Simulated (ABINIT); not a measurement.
# YSi (Cmcm) in ABINIT: further runs

The runs below take YSi through single point, with LDA, PBEsol.

Everything below comes from runs of ABINIT 10.8.3 (patched build). Logs are shortened: lines on timing, memory, paths and dates and some standing lists are left out, and cuts for length are marked. The log counts tension as positive stress, the text compression.

### Step 1. Starting point

The structure is orthorhombic, space group Cmcm (No. 63). The conventional cell has a = 4.287 Å, b = 10.568 Å, c = 3.834 Å, α = 90.00°, β = 90.00°, γ = 90.00°. Around Y (site symmetry m2m) lie 7 Si at 2.96 to 3.13 Å. Si (site symmetry m2m) is surrounded by 2 Si at 2.49 Å.

The cell is a database's computed one.

### Step 2. Single point, LDA

run.abi reads:

```
# Pseudopotentials
pp_dirpath "./"
pseudos "Y.upf, Si.upf"

# Structure
acell 10.7750845593 10.7750845593 7.2445578929
rprim
     0.3758901491    -0.9266642303     0.0000000000
     0.3758901491     0.9266642303     0.0000000000
     0.0000000000     0.0000000000     1.0000000000
ntypat 2
znucl 39 14
natom 4
typat 1 1 2 2
xcart
     4.0502481419    -7.1765800952     1.8111394732
     4.0502481419     7.1765800952     5.4334184197
     4.0502481419    -1.5081945796     1.8111394732
     4.0502481419     1.5081945796     5.4334184197
chkprim 0
chksymtnons 0
tolsym 1.0e-6

# Plane-wave basis
ecut 30.0

# k points
kptopt 1
ngkpt 5 5 5
nshiftk 1
shiftk 0.0 0.0 0.0

# Exchange and correlation
ixc 7

# Bands and occupations
nband 19
occopt 3
tsmear 0.00183747

# SCF cycle
nstep 100
tolvrs 1.0e-10

# Output
iomode 3
prtwf 0
prteig 0
prtebands 0
enunit 1
prtvol 2
prtden 1
prtvha 1
prtvclmb 1
prtpot 1
prtelf 1
```

Potentials or basis: PseudoDojo NC SR LDA v0.4 stringent.

Started as:

```bash
> abinit run.abi > log 2>&1
```

run.abo:

```text
.Version 10.8.3 of ABINIT
 Symmetries : space group Cm c m (# 63); Bravais oC (1-face-center ortho.)
================================================================================
 Values of the parameters that define the memory need of the present run
     intxc =       0    ionmov =       0      iscf =       7    lmnmax =       6
     lnmax =       6     mgfft =      54  mpssoang =       3    mqgrid =    3001
     natom =       4  nloc_mem =       1    nspden =       1   nspinor =       1
    nsppol =       1      nsym =       8    n1xccc =    2501    ntypat =       2
    occopt =       3   xclevel =       1
       mpw =        4619          nfft =      104976          nkpt =          27
================================================================================
================================================================================

--------------------------------------------------------------------------------
------------- Echo of variables that govern the present computation ------------
--------------------------------------------------------------------------------
 -outvars: echo values of preprocessed input variables --------
            acell      1.0775084559E+01  1.0775084559E+01  7.2445578929E+00 Bohr
              amu      8.89058500E+01  2.80855000E+01
          chkprim           0
      chksymtnons           0
             ecut      3.00000000E+01 Hartree
           enunit           1
              ixc           7
         kptrlatt        5    0    0      0    5    0      0    0    5
          kptrlen      3.62227895E+01
            natom           4
            nband          19
            ngfft          54      54      36
             nkpt          27
            nstep         100
             nsym           8
           ntypat           2
           occopt           3
        prtebands           0
           prteig           0
           prtelf           1
           prtpot           1
         prtvclmb           1
           prtvha           1
           prtvol           2
            prtwf           0
            rprim      3.7589014910E-01 -9.2666423030E-01  0.0000000000E+00
                       3.7589014910E-01  9.2666423030E-01  0.0000000000E+00
                       0.0000000000E+00  0.0000000000E+00  1.0000000000E+00
          spgroup          63
           tolsym      1.00000000E-06
           tolvrs      1.00000000E-10
           tsmear      1.83747000E-03 Hartree
            typat      1  1  2  2
           xangst      2.1432990137E+00 -3.7976826360E+00  9.5841373435E-01
                       2.1432990137E+00  3.7976826360E+00  2.8752412030E+00
                       2.1432990137E+00 -7.9810220059E-01  9.5841373435E-01
[... 286 lines left out ...]
   9.16338    9.55123   10.30210
 kpt#   3, nband= 19, wtk=  0.03200, kpt=  0.4000  0.0000  0.0000 (reduced coord)
 -34.10457  -34.07228  -14.39578  -14.33535  -14.17084  -14.10861  -14.02994  -14.01485
  -1.59214    2.59540    3.88617    5.43930    5.80726    6.41733    8.52727    8.88684
   9.16219   10.00185   10.31461
 kpt#   4, nband= 19, wtk=  0.01600, kpt=  0.2000  0.2000  0.0000 (reduced coord)
 -34.10730  -34.06954  -14.41789  -14.28758  -14.21382  -14.11651  -14.01078  -14.00680
  -1.62779    2.90227    3.38289    5.67561    5.83905    6.44109    8.65678    8.83817
   9.46166    9.57159   10.27269
 kpt#   5, nband= 19, wtk=  0.03200, kpt=  0.4000  0.2000  0.0000 (reduced coord)
[... 76 lines left out ...]
 -34.08562  -34.07577  -14.37919  -14.33958  -14.22167  -14.16304  -14.09118  -14.04280
  -0.48554    1.05551    4.06708    5.05525    5.95565    6.40749    7.35045    8.00904
   9.67246   10.22551   11.34905
 kpt#  25, nband= 19, wtk=  0.03200, kpt= -0.2000  0.2000  0.4000 (reduced coord)
 -34.08912  -34.07398  -14.36343  -14.29722  -14.18425  -14.14621  -14.14562  -14.06597
  -0.63277    1.04637    4.09819    5.54024    5.88952    6.43362    7.02156    7.70956
  10.16594   10.56148   10.81450
 kpt#  26, nband= 19, wtk=  0.03200, kpt=  0.4000  0.4000  0.4000 (reduced coord)
 -34.08096  -34.08038  -14.39415  -14.38069  -14.22780  -14.15777  -14.04295  -14.03405
  -0.39597    1.13265    3.80006    4.76460    6.12019    6.49241    7.94435    8.58754
   8.59494    9.44147   11.13619
 kpt#  27, nband= 19, wtk=  0.03200, kpt= -0.4000  0.4000  0.4000 (reduced coord)
 -34.08445  -34.07855  -14.41156  -14.37908  -14.19242  -14.13814  -14.05766  -14.02356
  -0.47456    1.18050    3.58823    5.09707    6.16397    6.67408    7.50372    8.23267
   9.23761   10.00508   10.34962
 Total charge density [el/Bohr^3]
)     Maximum=    5.1276E-01  at reduced coord.    0.1667    0.8333    0.8611
)Next maximum=    5.1276E-01  at reduced coord.    0.1667    0.8333    0.6389
)     Minimum=    1.2917E-03  at reduced coord.    0.5741    0.4259    0.2500
)Next minimum=    1.2917E-03  at reduced coord.    0.4259    0.5741    0.7500
   Integrated=    3.0000E+01

--- !EnergyTerms
iteration_state     : {dtset: 1, }
comment             : Components of total free energy in Hartree
kinetic             :  2.62244628195575E+01
hartree             :  1.31575782600995E+01
xc                  : -1.90297600972392E+01
Ewald energy        : -6.91262318280346E+01
psp_core            :  2.57651537308402E+00
local_psp           : -5.39133508486969E+01
non_local_psp       :  9.73616983115058E+00
internal            : -9.03746164900792E+01
'-kT*entropy'       : -9.95033994276718E-04
total_energy        : -9.03756115240734E+01
total_energy_eV     : -2.45924567239829E+03
band_energy         : -9.04568217475287E+00
...

 Cartesian components of stress tensor (hartree/bohr^3)
  sigma(1 1)=  1.99319613E-04  sigma(3 2)=  0.00000000E+00
  sigma(2 2)=  1.95286520E-04  sigma(3 1)=  0.00000000E+00
  sigma(3 3)=  1.49563986E-04  sigma(2 1)=  0.00000000E+00

-Cartesian components of stress tensor (GPa)         [Pressure= -5.3367E+00 GPa]
- sigma(1 1)=  5.86418546E+00  sigma(3 2)=  0.00000000E+00
- sigma(2 2)=  5.74552777E+00  sigma(3 1)=  0.00000000E+00
- sigma(3 3)=  4.40032440E+00  sigma(2 1)=  0.00000000E+00

== END DATASET(S) ==============================================================
================================================================================

 -outvars: echo values of variables after computation  --------
            acell      1.0775084559E+01  1.0775084559E+01  7.2445578929E+00 Bohr
           etotal     -9.0375611524E+01
            fcart     -8.4481004762E-20 -2.1300750889E-03 -5.0361688602E-31
                       3.5216884378E-19  2.1300750889E-03 -2.3139154223E-31
                      -1.0074534440E-19 -5.6500450533E-04  3.6750421413E-31
                      -1.6694249461E-19  5.6500450533E-04  3.6750421413E-31
            rprim      3.7589014910E-01 -9.2666423030E-01  0.0000000000E+00
                       3.7589014910E-01  9.2666423030E-01  0.0000000000E+00
                       0.0000000000E+00  0.0000000000E+00  1.0000000000E+00
           strten      1.9931961255E-04  1.9528651971E-04  1.4956398629E-04
                       0.0000000000E+00  0.0000000000E+00  0.0000000000E+00
           xangst      2.1432990137E+00 -3.7976826360E+00  9.5841373435E-01
                       2.1432990137E+00  3.7976826360E+00  2.8752412030E+00
                       2.1432990137E+00 -7.9810220059E-01  9.5841373435E-01
                       2.1432990137E+00  7.9810220059E-01  2.8752412030E+00
             xred      8.5937218006E-01  1.4062782003E-01  2.5000000000E-01
                       1.4062782003E-01  8.5937218006E-01  7.5000000000E-01
                       5.7552388005E-01  4.2447612004E-01  2.5000000000E-01
                       4.2447612004E-01  5.7552388005E-01  7.5000000000E-01
 Calculation completed.
```

Wall time 1.9 min (1 thread of Intel Xeon Platinum 8259CL at 2.50GHz (Skylake/Cascade Lake), shared host); peak memory 0.11 GiB.

What came out:

- Free energy: -2459.2457 eV
- Pressure: -5.3 GPa
- Largest force: 0.110 eV/Å
- Band gap on the k mesh: none (metal or under the smearing width)
- Valence electrons inside the program's atomic spheres: Y 7.50; Si 1.75

Forces on the atoms (eV/Å):
```
Y    0.000 -0.110  0.000
Y    0.000  0.110  0.000
Si   0.000 -0.029  0.000
Si   0.000  0.029  0.000
```

Caveat: the cutoff is short for stress, so the pressure is rough.

### Step 3. Single point, PBEsol

run.abi reads:

```
pp_dirpath "./"
pseudos "Y.upf, Si.upf"

acell 10.7750845593 10.7750845593 7.2445578929
rprim
     0.3758901491    -0.9266642303     0.0000000000
     0.3758901491     0.9266642303     0.0000000000
     0.0000000000     0.0000000000     1.0000000000
ntypat 2
znucl 39 14
natom 4
typat 1 1 2 2
xred
     0.8593721800     0.1406278200     0.2500000000
     0.1406278200     0.8593721800     0.7500000000
     0.5755238800     0.4244761200     0.2500000000
     0.4244761200     0.5755238800     0.7500000000
chkprim 0
chksymtnons 0
tolsym 1.0e-6

ecut 30.0

kptopt 1
ngkpt 5 5 5
nshiftk 1
shiftk 0.0 0.0 0.0

ixc -116133

nband 19
occopt 3
tsmear 0.05 eV

nstep 100
tolvrs 1.0e-10

iomode 3
prtwf 0
prtden 0
prteig 0
prtebands 0
enunit 1
prtvol 2
```

Potentials or basis: PseudoDojo NC SR PBEsol v0.4 stringent.

Started as:

```bash
> abinit run.abi > log 2>&1
```

run.abo:

```text
.Version 10.8.3 of ABINIT
 Symmetries : space group Cm c m (# 63); Bravais oC (1-face-center ortho.)
================================================================================
 Values of the parameters that define the memory need of the present run
     intxc =       0    ionmov =       0      iscf =       7    lmnmax =       6
     lnmax =       6     mgfft =      54  mpssoang =       3    mqgrid =    3001
     natom =       4  nloc_mem =       1    nspden =       1   nspinor =       1
    nsppol =       1      nsym =       8    n1xccc =    2501    ntypat =       2
    occopt =       3   xclevel =       2
       mpw =        4619          nfft =      104976          nkpt =          27
================================================================================
================================================================================

--------------------------------------------------------------------------------
------------- Echo of variables that govern the present computation ------------
--------------------------------------------------------------------------------
 -outvars: echo values of preprocessed input variables --------
            acell      1.0775084559E+01  1.0775084559E+01  7.2445578929E+00 Bohr
              amu      8.89058500E+01  2.80855000E+01
          chkprim           0
      chksymtnons           0
             ecut      3.00000000E+01 Hartree
           enunit           1
              ixc     -116133
         kptrlatt        5    0    0      0    5    0      0    0    5
          kptrlen      3.62227895E+01
[... 411 lines left out ...]
'-kT*entropy'       : -9.73878862448013E-04
total_energy        : -9.01610130269517E+01
total_energy_eV     : -2.45340614980531E+03
band_energy         : -9.02022806313385E+00
...

 Cartesian components of stress tensor (hartree/bohr^3)
  sigma(1 1)=  1.26371501E-04  sigma(3 2)=  0.00000000E+00
  sigma(2 2)=  1.19531003E-04  sigma(3 1)=  0.00000000E+00
  sigma(3 3)=  7.49728890E-05  sigma(2 1)=  0.00000000E+00

-Cartesian components of stress tensor (GPa)         [Pressure= -3.1468E+00 GPa]
- sigma(1 1)=  3.71797792E+00  sigma(3 2)=  0.00000000E+00
- sigma(2 2)=  3.51672353E+00  sigma(3 1)=  0.00000000E+00
- sigma(3 3)=  2.20577855E+00  sigma(2 1)=  0.00000000E+00

== END DATASET(S) ==============================================================
================================================================================

 -outvars: echo values of variables after computation  --------
            acell      1.0775084559E+01  1.0775084559E+01  7.2445578929E+00 Bohr
           etotal     -9.0161013027E+01
            fcart      2.2628415640E-19 -1.5221194804E-03 -0.0000000000E+00
                      -1.1920902080E-19  1.5221194804E-03 -0.0000000000E+00
                      -5.7514762307E-20 -5.8575376994E-04 -0.0000000000E+00
                      -4.9560373299E-20  5.8575376994E-04 -0.0000000000E+00
            rprim      3.7589014910E-01 -9.2666423030E-01  0.0000000000E+00
                       3.7589014910E-01  9.2666423030E-01  0.0000000000E+00
                       0.0000000000E+00  0.0000000000E+00  1.0000000000E+00
           strten      1.2637150094E-04  1.1953100319E-04  7.4972889005E-05
                       0.0000000000E+00  0.0000000000E+00  0.0000000000E+00
           xangst      2.1432990136E+00 -3.7976826359E+00  9.5841373435E-01
                       2.1432990136E+00  3.7976826359E+00  2.8752412030E+00
                       2.1432990136E+00 -7.9810220054E-01  9.5841373435E-01
                       2.1432990136E+00  7.9810220054E-01  2.8752412030E+00
             xred      8.5937218000E-01  1.4062782000E-01  2.5000000000E-01
                       1.4062782000E-01  8.5937218000E-01  7.5000000000E-01
                       5.7552388000E-01  4.2447612000E-01  2.5000000000E-01
                       4.2447612000E-01  5.7552388000E-01  7.5000000000E-01
 Calculation completed.
```

Wall time 95 s (1 thread of Arm Neoverse V1, shared host); peak memory 0.12 GiB.

What came out:

```yaml
Free_energy: -2453.4061 eV
Pressure: -3.1 GPa
Largest_force: 0.078 eV/Å
Band_gap_on_the_k_mesh: none (metal or under the smearing width)
Valence_electrons_inside_the_program's_atomic_spheres: Y 7.50; Si 1.73
```

Forces on the atoms (eV/Å):
```
Y    0.000 -0.078  0.000
Y    0.000  0.078  0.000
Si   0.000 -0.030  0.000
Si   0.000  0.030  0.000
```

Stress tensor (GPa, compression positive):
```
-3.72  0.00  0.00
 0.00 -3.52  0.00
 0.00  0.00 -2.21
```

Caveat: the cutoff is short for stress, so the pressure is rough.
